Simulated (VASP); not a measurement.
Runs of VASP 6.6.1 on GaIr. It takes space group Pm-3m (No. 221, cubic). The conventional cell has a = 3.004 Å, b = 3.004 Å, c = 3.004 Å, α = 90.00°, β = 90.00°, γ = 90.00°. Around Ga (site symmetry m-3m) lie 8 Ir at 2.60 Å. Around Ir (site symmetry m-3m) lie 8 Ga at 2.60 Å. 

```tsv
task	cell	k mesh	cutoff (eV)	gap on the mesh (eV)	pressure (GPa)	relaxed volume (Å³/atom)
relaxation of cell and atoms	relaxed	6 × 6 × 6	600	none	-0.5	(b)
single point	Pm-3m, 14.29 Å³/atom	6 × 6 × 6	520	none	0.4	-
single point	Pm-3m, 13.55 Å³/atom	6 × 6 × 6	520	none	13.8	-
single point	Pm-3m, 14.28 Å³/atom	14 × 14 × 14	520	none	0.5	-
relaxation of cell and atoms	relaxed	14 × 14 × 14	600	none	0.0	(a)
```

Alike in all rows: level PBE; potentials or basis VASP PAW PBE potentials, release 64 (Ga_d, Ir); no spin polarisation; smearing gaussian 0.1 eV.

Task: Estimate the missing entries.

Result: (a) 14.31; (b) 14.34.

A k mesh can miss the band edges, and the runs leave out spin-orbit coupling on Ga, Ir.

A gap of «none» marks a metal or a gap under the smearing width.

Wall-clock times with 2 atoms in the input: PBE single point (3 runs), 8.2 to 45 s each; PBE cell relaxation (2 runs), 18 to 58 s each. They ran on one MPI rank of Intel Xeon Platinum 8375C (Ice Lake). Launch command: `mpirun -np 1 vasp_std > vasp.out`. This isn't a like-for-like benchmark. The hosts were shared, so the times are rough.
